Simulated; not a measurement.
**SnAu$_{5}$: what the smearing entropy tells about the Fermi level**

Method: DFT PBE, scalar-relativistic, plane waves, PAW.

```cif
data_structure
_symmetry_space_group_name_H-M 'P 1'
_symmetry_Int_Tables_number 1
_cell_length_a 5.6097
_cell_length_b 5.6097
_cell_length_c 5.6097
_cell_angle_alpha 53.983
_cell_angle_beta 53.983
_cell_angle_gamma 53.983
_cell_volume 107.28
loop_
_atom_site_label
_atom_site_type_symbol
_atom_site_fract_x
_atom_site_fract_y
_atom_site_fract_z
_atom_site_occupancy
Sn1 Sn 0.00000 0.00000 0.00000 1
Au1 Au 0.66930 0.66930 0.66930 1
Au2 Au 0.33070 0.33070 0.33070 1
Au3 Au 0.50000 0.17365 0.82635 1
Au4 Au 0.82635 0.50000 0.17365 1
Au5 Au 0.17365 0.82635 0.50000 1
```

The plane-wave cutoff is 420 eV, the Γ-centred k-mesh is 12×12×12 and the spin treatment is unpolarised.

The same metal under several smearings of width σ, on one mesh. F is the free energy, TS the smearing's entropy term for the cell of 6 atoms, and E = F + TS. Gaussian occupations are ½ erfc[(ε − μ)/σ], and N counts both spins. Spin–orbit coupling is left out, which shifts the bands of heavy elements.

| rule | σ (eV) | F − F(narrowest) (meV/atom) | TS (meV/cell) |
| --- | --- | --- | --- |
| Fermi–Dirac | 0.01 | 0.000 | 0.803 |
| Fermi–Dirac | 0.05 | -1.202 | 14.567 |
| Fermi–Dirac | 0.1 | -4.789 | 56.865 |
| Fermi–Dirac | 0.2 | -19.101 | 231.916 |
| Fermi–Dirac | 0.3 | -43.718 | 540.890 |
| Gaussian | 0.05 | -0.164 | 2.365 |
| Gaussian | 0.1 | -0.724 | 8.901 |

Problem. For a density of states N (both spins) that is flat over the smeared range, TS = Nσ²/2 (Gaussian) and (π²/3)Nσ² (Fermi–Dirac). What N does each run give?

Solution.
```csv
rule,σ (eV),N (states/eV a cell)
Fermi–Dirac,0.01,2.44
Fermi–Dirac,0.05,1.77
Fermi–Dirac,0.1,1.73
Fermi–Dirac,0.2,1.76
Fermi–Dirac,0.3,1.83
Gaussian,0.05,1.89
Gaussian,0.1,1.78
```

Equal entropy needs σ_Gauss = π√(2/3) σ_FD = 2.57 σ_FD, so a Fermi–Dirac width acts like a Gaussian one 2.57 times as large. At moderate widths N lies between 1.73 and 1.89, nearly constant, so the density of states is smooth near the Fermi level and the mesh resolves it. At the narrowest widths only the few mesh levels within σ of μ count, so N can scatter there.

Problem. To second order F = E0 − TS/2 and E = E0 + TS/2. How well does E0 = (E + F)/2 undo the smearing?

Solution.
| rule | σ (eV) | F − E0(narrowest) (meV/atom) | (E + F)/2 − E0(narrowest) (meV/atom) |
| --- | --- | --- | --- |
| Fermi–Dirac | 0.01 | -0.07 | 0.00 |
| Fermi–Dirac | 0.05 | -1.27 | -0.05 |
| Fermi–Dirac | 0.1 | -4.86 | -0.12 |
| Fermi–Dirac | 0.2 | -19.17 | 0.16 |
| Fermi–Dirac | 0.3 | -43.78 | 1.29 |
| Gaussian | 0.05 | -0.23 | -0.03 |
| Gaussian | 0.1 | -0.79 | -0.05 |

At Fermi–Dirac 0.1 eV the free energy is off by -4.86 meV/atom and the mean by -0.12. What remains is of order σ⁴ plus the mesh error of the narrowest run, which is no exact reference. Forces and stress are derivatives of F, not of E0, so they keep the σ² error.

The entropy describes an ordinary metal with a modest density of states at the Fermi level. This fits the filled 5d shell of gold: the d states lie mostly below the Fermi level, leaving broad, dispersive bands of mainly s and p character from Au and Sn to carry the states there. The two smearing rules agree once their widths are matched, with 1.78 for Gaussian 0.1 eV beside 1.77 for Fermi–Dirac 0.05 eV, so the value belongs to the bands rather than to the occupation function.

From Fermi–Dirac 0.1 to 0.3 eV the apparent N rises again, and the extrapolated energy ends up too high. Both probably have one origin, a density of states that curves upward away from the Fermi level, so that the broad thermal tails take in more states, perhaps from the upper edge of the gold d band. A projected density of states would be needed to confirm that assignment, since the entropy counts states without regard to their orbital character.

Run times: 7 timed runs behind this (PBE single point; inputs of 6 atoms) needed 86 s to 2.7 min of wall time each (median 98 s), on one thread of Arm Neoverse V1 or Intel Xeon at 2.7 GHz. Launch command: `dft run input.yaml --threads 1 --pin off --max-ram 2560MiB --backend cpu --events-out ev --progress --plain --runs-dir out`. The hosts were shared, so the times are rough. The program was a development build.
